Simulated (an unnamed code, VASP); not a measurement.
# PC63 (substitutional P in diamond) in two plane-wave programs, part 2 of 3

Aim: how closely do two programs agree when they are given the same cell, functional and k mesh? Of the first pair: The structure shown is the start of the unnamed-code relaxation below; VASP solves that cell, so the two are compared at the walk's first step.

VASP 6.6.1 and the unnamed code.

So far: The structure; the unnamed code: relaxation, PBE.

### 3. VASP: single point, PBE, start cell, pair 1

Level of this step: PBE; plane waves and PAW (C, P) (VASP).

The same cell, functional, mesh and smearing now go to VASP, with its own data sets.

Lines of VASP's logs that name or quote its potential files are left out.

File INCAR:

```
SYSTEM = PC63
PREC = Accurate
ENCUT = 520
EDIFF = 1E-06
NELM = 120
ISMEAR = -1
SIGMA = 0.01
LREAL = Auto
ALGO = Normal
GGA = PE
NELECT = 256
NBANDS = 176
LORBIT = 11
LWAVE = .FALSE.
LCHARG = .FALSE.
ISIF = 2
LASPH = .TRUE.
GGA_COMPAT = .FALSE.
EFERMI = MIDGAP
NCORE = 2
```

File POSCAR:

```
PC63
1.0
    7.1418068620      0.0000000000      0.0000000000
    0.0000000000      7.1418068620      0.0000000000
    0.0000000000      0.0000000000      7.1418068620
C P
63 1
Direct
    0.0061062979      0.9999675152      0.2465755563
    0.9969215073      0.2562056123      0.0010137491
    0.2506406340      0.9934144117      0.9977123436
    0.2547394567      0.2514367911      0.2549485075
    0.1314706514      0.1223292672      0.3751117962
    0.1282601193      0.3777119785      0.1305705990
    0.3685248076      0.1255447000      0.1276056630
    0.9977088431      0.9942013274      0.7468156313
    0.0059167100      0.2520387396      0.5031386412
    0.2552225277      0.0037668339      0.5027477037
    0.2431845377      0.2511216047      0.7488571314
    0.1210158741      0.1296530441      0.8716103810
    0.1213282600      0.3808807845      0.6259740828
    0.3717704849      0.1312090929      0.6248246538
    0.3743663266      0.3682691300      0.8768190069
    0.0036930430      0.5037184664      0.2546421424
    0.9950147070      0.7460326361      0.0029020667
    0.2462036616      0.4978045568      0.9945426976
    0.2526772335      0.7544880594      0.2546588049
    0.1313538742      0.6246903740      0.3779234096
    0.1206785645      0.8804890865      0.1245424326
    0.3690575860      0.6235188218      0.1283924387
    0.3727972559      0.8738180856      0.3684605382
    0.9975038530      0.5011679914      0.7564357458
    0.9958751335      0.7443448280      0.4998604791
    0.2545368469      0.4996879738      0.5053229623
    0.2502719598      0.7557945915      0.7460803831
    0.1198154776      0.6248978846      0.8797037110
    0.1257172054      0.8781763665      0.6188023683
    0.3685658337      0.6273881507      0.6263830829
    0.3733741407      0.8751774055      0.8681927585
    0.5037114654      0.9968569578      0.2449640593
    0.5045251250      0.2454826956      0.9971482007
    0.7475716024      0.9936637883      0.9982766266
    0.7459311212      0.2553358044      0.2480030662
    0.6310972961      0.1239204612      0.3717332394
    0.6285227376      0.3775116090      0.1305042293
    0.8751531819      0.1242040029      0.1319540024
    0.8692391323      0.3715470120      0.3730245093
    0.5040490550      0.0057033186      0.7496958548
    0.4930294347      0.2498525982      0.5006359132
    0.7568467062      0.9996530290      0.4985797108
    0.7488455097      0.2567672349      0.7513731614
    0.6305638177      0.1218442359      0.8778460579
    0.6235655887      0.3709846893      0.6194471631
    0.8712923942      0.1264108674      0.6192313914
    0.8761096626      0.3739984925      0.8818395851
    0.5046210391      0.4980929993      0.2450986191
    0.4945007711      0.7527219797      0.0033709957
    0.7546087572      0.5023521455      0.9952839666
    0.7555827404      0.7476567349      0.2535152567
    0.6283099063      0.6214977646      0.3800786065
    0.6185793155      0.8770431798      0.1269012195
    0.8760396523      0.6275633165      0.1185685942
    0.8730412514      0.8817062855      0.3754502259
    0.5047525185      0.4953957827      0.7522867957
    0.5007980570      0.7466722502      0.5061076377
    0.7491063681      0.5053127408      0.4955288022
    0.7555270122      0.7457184299      0.7496329855
    0.6192554749      0.6218238726      0.8774343974
    0.6253683537      0.8683497215      0.6228430824
    0.8736643430      0.6205867907      0.6302682342
    0.8801636787      0.8770245571      0.8792721676
    0.3693604505      0.3710280957      0.3761970958
```

File KPOINTS:

```
Automatic mesh
0
Gamma
1 1 1
0 0 0
```

Potentials, in the order of the species: C and P (PBE family, release 64).

Launch:

```sh
$ mpirun -np 8 vasp_gam
```

Numbers of over 12 decimals in the logs are rounded to 6 here.

What it wrote:

```text
[banner, memory and clock lines left out]
running    8 mpi-ranks, on    1 nodes
[...]
LDA part: xc-table for (Slater+PW92), standard interpolation
 POSCAR, INCAR and KPOINTS ok, starting setup
[...]
entering main loop
       N       E                     dE             d eps       ncg     rms          rms(c)
DAV:   1     0.178041291282E+04    0.17804E+04   -0.15507E+05   352   0.151E+03
DAV:   2    -0.413671609436E+03   -0.21941E+04   -0.20138E+04   456   0.342E+02
DAV:   3    -0.590698795109E+03   -0.17703E+03   -0.17394E+03   440   0.922E+01
DAV:   4    -0.595011112043E+03   -0.43123E+01   -0.42821E+01   432   0.156E+01
DAV:   5    -0.595122388729E+03   -0.11128E+00   -0.11109E+00   440   0.221E+00BRMIX: very serious problems
 the old and the new charge density differ
 old charge density:   257.00000 new  256.00000
    0.371E+01
DAV:   6    -0.577957284867E+03    0.17165E+02   -0.13493E+01   416   0.816E+00    0.218E+01
DAV:   7    -0.572333243770E+03    0.56240E+01   -0.14339E+01   408   0.844E+00    0.486E+00
DAV:   8    -0.572358309292E+03   -0.25066E-01   -0.50104E-01   416   0.171E+00    0.132E+00
DAV:   9    -0.572360102626E+03   -0.17933E-02   -0.42302E-02   432   0.546E-01    0.381E-01
[...]
DAV:  13    -0.572361560680E+03   -0.12591E-04   -0.15588E-05   424   0.997E-03    0.190E-02
DAV:  14    -0.572361561691E+03   -0.10114E-05   -0.14830E-06   280   0.333E-03    0.884E-03
DAV:  15    -0.572361562296E+03   -0.60428E-06   -0.15740E-06   280   0.416E-03
   1 F= -.57236156E+03 E0= -.57236156E+03  d E =0.000000E+00
```

Parts of OUTCAR (step 3):

```text
  Total       24.7037614     26.0570117     26.8751474     -0.8087166      4.7661290      3.7148191
  in kB      108.6549114    114.6069320    118.2053500     -3.5569901     20.9629341     16.3389424
  external PRESSURE =     113.8223978 kB  Pullay stress =       0.0000000 kB

 POSITION                                       TOTAL-FORCE (eV/Angst)
 -----------------------------------------------------------------------------------
      0.04361      7.14157      1.76099        -1.724602      1.206325      1.907870
      7.11982      1.82977      0.00724         1.061488     -2.429939      1.440641
      1.79003      7.09477      7.12547        -1.460343      2.827436     -0.104949
      1.81930      1.79571      1.82079        -9.459892     -8.730518     -9.604301
      0.93894      0.87365      2.67898        -1.279999      0.868487      0.865062
      0.91601      2.69755      0.93251        -1.562942     -0.083874     -1.615099
      2.63193      0.89662      0.91133         3.135740     -1.374942     -1.758327
      7.12544      7.10039      5.33361         0.370480      2.569260      0.427686
      0.04226      1.80001      3.59332        -2.466402     -0.663059     -1.548374
      1.82275      0.02690      3.59053        -1.013605     -1.282779     -1.694385
      1.73678      1.79346      5.34819         1.217418      0.284394      0.459174
      0.86427      0.92596      6.22487        -0.010065     -1.623208      0.582093
      0.86650      2.72018      4.47059         0.396369     -1.094161      1.143965
      2.65511      0.93707      4.46238         0.599312     -1.852952      1.125876
[...]
-----------------------------------------------------------------------------------
    total drift:                                0.050847     -0.023230     -0.025431

  FREE ENERGIE OF THE ION-ELECTRON SYSTEM (eV)
  ---------------------------------------------------
  free  energy   TOTEN  =      -572.3615622958 eV

  energy  without entropy=     -572.3615622958  energy(sigma->0) =     -572.36156230

[... 2 further parts left out ...]
```

The run ends at a pressure of 11.38 GPa, with forces up to 16 eV/Å.

### 4. Comparison

Known differences besides the potentials themselves: the cutoff is 420 eV in the unnamed code and 520 eV in VASP (PREC = Accurate, projectors in real space). Total energies have different zeros and are not compared.

Forces on 7 of the 64 atoms, those with the largest forces and the largest differences (eV/Å; atoms numbered as in POSCAR):

```csv
atom,"unnamed code x, y, z","VASP x, y, z"
C4,"-9.619, -8.909, -9.778","-9.460, -8.731, -9.604"
C23,"2.590, 1.028, 2.955","2.611, 1.040, 2.968"
C26,"-6.984, 6.384, 4.969","-6.889, 6.272, 4.857"
C41,"8.269, -6.497, 5.610","8.175, -6.394, 5.488"
C48,"2.265, 4.367, -1.687","2.195, 4.322, -1.619"
C58,"0.611, -3.397, 2.055","0.627, -3.403, 2.069"
P64,"5.695, 5.948, 0.016","5.611, 5.832, -0.014"
```

The forces differ by 33 meV/Å r.m.s., which is 1.4 % of the r.m.s. force of 2.295 eV/Å (both taken over all components). The cell carries a charge of +1 e against a uniform background, so its pressure also hangs on how the neutralising background is counted, and in a defect's cell a gap may be the spacing between its levels.

### 5. The unnamed code: relaxation, PBE

The two programs are compared at the cell with which this relaxation starts, whose forces are those of its first step.

The structure compared here is the start of the unnamed-code relaxation; VASP solves that cell, so the two are compared at the walk's first step.

File input.yaml:

```yaml
crystal:
  lattice:
    - [7.14180686, 0.0, 0.0]
    - [0.0, 7.14180686, 0.0]
    - [0.0, 0.0, 7.14180686]
  atoms:
    - { symbol: C, position: [0.006106233, -3.2457e-05, 0.246575489] }
    - { symbol: C, position: [-0.003078434, 0.256205635, 0.00101378] }
    - { symbol: C, position: [0.250640703, -0.006585619, -0.002287691] }
    - { symbol: C, position: [0.254739451, 0.251436788, 0.2549485], spin: 0.25 }
    - { symbol: C, position: [0.131470622, 0.122329239, 0.375111805] }
    - { symbol: C, position: [0.128260118, 0.377711976, 0.130570568] }
    - { symbol: C, position: [0.368524794, 0.125544766, 0.127605639] }
    - { symbol: P, position: [0.369360414, 0.371028028, 0.376197047], spin: 0.25 }
    - { symbol: C, position: [-0.002291144, -0.00579872, 0.746815676] }
    - { symbol: C, position: [0.005916673, 0.252038758, 0.503138608] }
    - { symbol: C, position: [0.255222554, 0.003766842, 0.50274777] }
    - { symbol: C, position: [0.243184555, 0.25112162, 0.748857158] }
    - { symbol: C, position: [0.121015812, 0.129653035, 0.87161032] }
    - { symbol: C, position: [0.121328253, 0.380880807, 0.625974063] }
    - { symbol: C, position: [0.371770446, 0.13120916, 0.624824705] }
    - { symbol: C, position: [0.374366384, 0.368269169, 0.876819025] }
    - { symbol: C, position: [0.003693094, 0.503718397, 0.254642089] }
    - { symbol: C, position: [-0.004985253, 0.746032626, 0.002902001] }
    - { symbol: C, position: [0.246203708, 0.497804541, -0.005457339] }
    - { symbol: C, position: [0.252677262, 0.754487994, 0.254658819] }
    - { symbol: C, position: [0.131353929, 0.624690404, 0.37792338] }
    - { symbol: C, position: [0.120678609, 0.88048914, 0.124542465] }
    - { symbol: C, position: [0.36905764, 0.623518826, 0.128392476] }
    - { symbol: C, position: [0.372797208, 0.873818039, 0.368460498] }
    - { symbol: C, position: [-0.002496163, 0.501168047, 0.756435779] }
    - { symbol: C, position: [-0.004124806, 0.744344831, 0.499860535] }
    - { symbol: C, position: [0.254536869, 0.49968795, 0.505322956], spin: 0.25 }
    - { symbol: C, position: [0.250272024, 0.755794601, 0.746080432] }
    - { symbol: C, position: [0.11981548, 0.624897921, 0.879703695] }
    - { symbol: C, position: [0.125717228, 0.878176339, 0.61880235] }
    - { symbol: C, position: [0.368565872, 0.627388202, 0.626383078] }
    - { symbol: C, position: [0.373374106, 0.875177394, 0.868192694] }
    - { symbol: C, position: [0.503711457, -0.003143039, 0.244964049] }
    - { symbol: C, position: [0.504525064, 0.245482725, -0.002851743] }
    - { symbol: C, position: [0.747571622, -0.00633619, -0.001723393] }
    - { symbol: C, position: [0.745931139, 0.255335813, 0.24800303] }
    - { symbol: C, position: [0.631097301, 0.123920488, 0.3717332] }
    - { symbol: C, position: [0.628522734, 0.377511626, 0.130504225] }
    - { symbol: C, position: [0.875153211, 0.124204064, 0.13195395] }
    - { symbol: C, position: [0.869239071, 0.371546978, 0.373024462] }
    - { symbol: C, position: [0.50404905, 0.005703256, 0.749695899] }
    - { symbol: C, position: [0.493029466, 0.249852608, 0.500635877], spin: 0.25 }
    - { symbol: C, position: [0.75684666, -0.000347009, 0.498579702] }
    - { symbol: C, position: [0.748845452, 0.256767257, 0.751373197] }
    - { symbol: C, position: [0.630563773, 0.121844185, 0.877845994] }
    - { symbol: C, position: [0.623565534, 0.370984728, 0.619447135] }
    - { symbol: C, position: [0.871292397, 0.126410872, 0.619231332] }
    - { symbol: C, position: [0.876109658, 0.373998441, 0.881839587] }
    - { symbol: C, position: [0.504621105, 0.498092971, 0.245098669] }
    - { symbol: C, position: [0.494500762, 0.752721913, 0.003371052] }
    - { symbol: C, position: [0.754608787, 0.502352208, -0.004715995] }
    - { symbol: C, position: [0.755582693, 0.747656677, 0.253515223] }
    - { symbol: C, position: [0.628309938, 0.621497705, 0.380078647] }
    - { symbol: C, position: [0.618579313, 0.877043188, 0.126901204] }
    - { symbol: C, position: [0.876039621, 0.627563323, 0.118568595] }
    - { symbol: C, position: [0.873041252, 0.881706344, 0.375450182] }
    - { symbol: C, position: [0.504752478, 0.49539576, 0.752286775] }
    - { symbol: C, position: [0.50079801, 0.7466722, 0.506107646] }
    - { symbol: C, position: [0.7491064, 0.505312702, 0.49552886] }
    - { symbol: C, position: [0.755526981, 0.745718388, 0.749632988] }
    - { symbol: C, position: [0.619255448, 0.621823835, 0.877434443] }
    - { symbol: C, position: [0.625368334, 0.868349708, 0.622843067] }
    - { symbol: C, position: [0.873664313, 0.620586813, 0.63026822] }
    - { symbol: C, position: [0.880163711, 0.877024558, 0.879272197] }
basis:
  ecutwfc: 420
  xc_grid: 2
hamiltonian:
  xc: pbe
kpoints:
  mp_grid: { grid: [1, 1, 1] }
magnetization:
  spin_polarized: true
  initial_magnetization: 1
  spin_locking: { lock_magnetization: hard }
scf:
  occupations: { method: fermi_dirac, width: 0.01 }
  max_iter: 120
relax:
  f_tol: 0.02
  max_steps: 80
  escape_saddle: false
output:
  forces: true
```

Launch:

```sh
$ dft run input.yaml --threads 4 --pin off --max-ram 7536MiB --backend cpu --events-out ev --progress --plain --runs-dir out
```

What it wrote:

```text
[...]
Crystal: 64 atoms, lattice volume = 364.271 Å³
Basis set: ecut = 420 eV, 7123 PW (Γ), exchange–correlation on 96×96×96 points (8 copies of the dense FFT grid, shifted against one another)
Bands: 193, of which v1, the nominal top of the filled ones, is band 129 counted from 1 (128 counted from 0)
Symmetry: 1 space group operations
[...]
k-points: 1
[...]
Starting moments: Σ|m| = 1 μB on 4 of 64 sites
[...]
- { symbol: C, position: [0.237734, 0.235705, 0.238114] }
    - { symbol: C, position: [0.121541, 0.119806, 0.374415] }
    - { symbol: C, position: [0.122141, 0.373951, 0.122532] }
    - { symbol: C, position: [0.374023, 0.119803, 0.121932] }
    - { symbol: P, position: [0.369904, 0.380126, 0.370317] }
    - { symbol: C, position: [0.000252631, 8.658578081275434e-5, 0.750326] }
[...]
- { symbol: C, position: [0.625175, 0.625595, 0.874904] }
    - { symbol: C, position: [0.625035, 0.875158, 0.625433] }
    - { symbol: C, position: [0.874498, 0.625596, 0.625574] }
    - { symbol: C, position: [0.875133, 0.874882, 0.875530] }
```

Elapsed: 37 s, on 4 threads of Arm Neoverse V2, shared host; peak memory 0.66 GiB.

### 6. VASP: single point, PBE, start cell, pair 2

The same cell, functional, mesh and smearing now go to VASP, with its own data sets.

File INCAR:

```
SYSTEM = PC63
PREC = Accurate
ENCUT = 520
EDIFF = 1E-06
NELM = 200
ISMEAR = -1
SIGMA = 0.01
LREAL = Auto
ALGO = Normal
GGA = PE
NBANDS = 176
ISPIN = 2
MAGMOM = 0 0.01 0 0 0 0.01 0 0 0.01 0 0 0 0 0 0 0.01 0 0.01 0.01 0.01 0 0.01 0 0 0.01 0 0 0 0 0 0 0 0.01 0 0 0 0 0 0 0 0.03 0 0 0 0 0 0 0 0.01 0 0 0 0 0 0 0 0.01 0 0 0 0 0 0 0.06
LORBIT = 11
LWAVE = .FALSE.
LCHARG = .FALSE.
ISIF = 2
NUPDOWN = 1
LASPH = .TRUE.
GGA_COMPAT = .FALSE.
NCORE = 2
```

POSCAR is that of step 3.

KPOINTS is that of step 3.

Launch:

```sh
$ mpirun -np 8 vasp_gam
```

What it wrote:

```text
[... set-up lines as in an earlier step ...]
 entering main loop
       N       E                     dE             d eps       ncg     rms          rms(c)
DAV:   1     0.180829923763E+04    0.18083E+04   -0.15575E+05   704   0.152E+03
DAV:   2    -0.403170343134E+03   -0.22115E+04   -0.20445E+04   912   0.344E+02
DAV:   3    -0.578025934295E+03   -0.17486E+03   -0.17181E+03   880   0.919E+01
DAV:   4    -0.582201492407E+03   -0.41756E+01   -0.41479E+01   864   0.155E+01
[...]
DAV:  15    -0.558833834540E+03   -0.10083E-04   -0.18604E-05   904   0.121E-02    0.130E-02
DAV:  16    -0.558833837897E+03   -0.33572E-05   -0.51109E-06   848   0.657E-03    0.849E-03
DAV:  17    -0.558833838884E+03   -0.98689E-06   -0.12856E-06   520   0.304E-03
   1 F= -.55883384E+03 E0= -.55883351E+03  d E =-.654445E-03  mag=     1.0000
```

Parts of OUTCAR (step 6):

```text
  FREE ENERGIE OF THE ION-ELECTRON SYSTEM (eV)
  ---------------------------------------------------
  free  energy   TOTEN  =      -558.8338388838 eV

  energy  without entropy=     -558.8331844392  energy(sigma->0) =     -558.83351166

 magnetization (x)
# of ion       s       p       d       tot
------------------------------------------
    1        0.006   0.008   0.000   0.014
    2        0.004   0.002   0.000   0.005
    3        0.001   0.004   0.000   0.004
    4       -0.000  -0.004   0.000  -0.004
    5        0.015   0.016   0.000   0.031
    6        0.001   0.007   0.000   0.007
    7        0.004   0.008   0.000   0.012
    8        0.001   0.002   0.000   0.002
    9        0.010   0.000   0.000   0.011
   10        0.005   0.000   0.000   0.005
   11        0.004   0.001   0.000   0.005
   12        0.003   0.001   0.000   0.003
   13        0.009   0.010   0.000   0.019
[...]
--------------------------------------------------
tot          0.174   0.233   0.000   0.406

[... 1 part as in an earlier step ...]
```

The run ends at a pressure of 18.60 GPa, with forces up to 15 eV/Å.

### 7. Differences

What differs besides the data sets and the points named for the pairs above, as far as they apply: VASP starts from the moments at which the unnamed code ended. Total energies have different zeros and are not compared.

Forces on 7 of the 64 atoms, those with the largest forces and the largest differences (eV/Å; atoms numbered as in POSCAR):

```csv
atom,"unnamed code x, y, z","VASP x, y, z"
C4,"-9.264, -8.360, -9.234","-9.111, -8.194, -9.073"
C7,"2.973, -1.387, -2.067","2.966, -1.383, -2.074"
C26,"-6.716, 6.201, 4.568","-6.615, 6.090, 4.449"
C41,"8.064, -6.391, 5.518","7.977, -6.278, 5.388"
C48,"2.794, 4.673, -2.088","2.736, 4.627, -2.019"
C58,"0.600, -3.447, 1.965","0.618, -3.456, 1.975"
P64,"4.349, 5.226, 0.592","4.245, 5.104, 0.594"
```

The forces differ by 33 meV/Å r.m.s., which is 1.5 % of the r.m.s. force of 2.207 eV/Å (both taken over all components). Moments aren't recorded for both runs of this pair, so they may hold unlike magnetic states.

### 8. The unnamed code: relaxation, PBE

This run makes the geometry at which the two programs are then compared.

The structure compared here is the end of the unnamed-code relaxation.

This is the run of step 5 again, met here at its other cell.

[end of part 2 of 3]

[Lines on the potential files, build, host, timing and source positions are cut from VASP's logs without a mark.]

[Logs are printed without paths, hosts, clocks, repeated set-up lines and the standing remarks that a program may print on its own settings, such as how far it seeks lower states.]

[Hosts, paths, dates, database ids (printed as entryN), source tags and the programs' standing remarks are cut or masked in the printed files.]

[VASP runs that did not converge can be left out without a line of their own.]
